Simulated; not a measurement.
ZrS: a faulty run and its cure

The input below was meant for crystalline ZrS, with PBEsol, plane waves and PAW.

```yaml
crystal:
  lattice:
    - [0.0, 2.625, 2.625]
    - [2.625, 0.0, 2.625]
    - [2.625, 2.625, 0.0]
  atoms:
    - { symbol: Zr, position: [0.0, 0.0, 0.0] }
    - { symbol: S, position: [0.5, 0.5, 0.5] }
basis:
  ecutwfc: 420
kpoints:
  mp_grid: { grid: [14, 14, 14] }
hamiltonian:
  xc: pbesol
scf:
  occupations: { method: fixed }
output:
  forces: true
  stress: true
  eigenvalues: true
```

Command:

```bash
dft run input.yaml --threads 1 --pin off --max-ram 2560MiB --backend cpu --events-out ev --progress --plain --runs-dir out
```

The program printed (HF is the Harris–Foulkes energy, dr2 the density residual in eV):

```text
Pseudopotential: S, paw, valence charge 6, recommended cutoff 420 eV (normal)
Crystal: 2 atoms, lattice volume = 36.176 Å³
Basis set: ecut = 420 eV, 725 PW (Γ), exchange–correlation on 50×50×50 points (8 copies of the dense FFT grid, shifted against one another)
Bands: 13, of which v1, the nominal top of the filled ones, is band 9 counted from 1 (8 counted from 0)
Symmetry: 48 space group operations
Space group: Fm-3m (ITA 225), of the structure as read, at distance tolerance 3.3e-5 Å
k-points: 104 of 2744
PAW frozen core: Zr, regenerated for the run's functional, and the local potential with it (the file was generated under x = pbe(κ = 0.804, μ = 0.2195), c = pbe(β = 0.0667))
PAW frozen core: S, regenerated for the run's functional, and the local potential with it (the file was generated under x = pbe(κ = 0.804, μ = 0.2195), c = pbe(β = 0.0667))
Initial density: superposition of atomic densities, corrected by the library's trained network
SCF iter   1: HF=-5016.253933 eV  Δρ=5.97e-3  dr2=1.36e-2
SCF iter   2: HF=-5016.248119 eV  Δρ=2.62e-3  dr2=1.66e-3
SCF iter   3: HF=-5016.248019 eV  Δρ=9.00e-4  dr2=3.86e-4
SCF iter   4: HF=-5016.247932 eV  Δρ=3.13e-4  dr2=2.67e-5
SCF iter   5: HF=-5016.247948 eV  Δρ=5.18e-5  dr2=5.35e-7
SCF iter   6: F=-5016.247948 eV  HF=-5016.247948 eV  Δρ=5.80e-6  dr2=7.13e-9
WARN: a fill by count may have filled part of one level: at k-index 1 the highest filled band, 13.216713 eV, and the lowest empty band, 13.216713 eV, stand 3.553e-15 eV apart, within the solve's uncertainty, 3.162e-4 eV. If they are one level, whatever splits it, however little, can move the result …
SCF 1 converged in 6 iterations: F = -5016.247948 eV  dr2 = 7.13e-9
SCF converged after 6 iterations
Free energy (F): -5016.247948 eV
E sigma→0 (E₀):  -5016.247948 eV
Fermi energy:    15.915840 eV
--- Forces (eV/Å), atoms counted from 1 ---
  atom   1  Zr    -0.00000000     0.00000000    -0.00000000
  atom   2  S      0.00000000    -0.00000000    -0.00000000
--- Stress (GPa, compression-positive) ---
       -4.411412       0.000000      -0.000000
        0.000000      -4.411412      -0.000000
       -0.000000      -0.000000      -4.411412
  P = ⅓ Tr σ = -4.4114 GPa (-44.114 kbar)
```

Question: The run finished without an error. What is wrong all the same?

Answer: The fault is fixed occupations on a metal. Bands cross the Fermi level, so no fixed count of filled bands holds at every k-point. The cure is a smearing.

Mended input, as a difference:

```diff
 scf:
-  occupations: { method: fixed }
+  occupations: { method: gaussian, width: 0.1 }
```

The mended run converges, with no gap, a pressure of -6.43 GPa. The faulty run's energy lay 159 meV per atom higher. The faulty run also carried warnings: band overlap at count; metallic iterate.

Time of the mended run: 5.9 s on 1 thread of Arm Neoverse V1, with other jobs on the host, peak memory 0.34 GiB.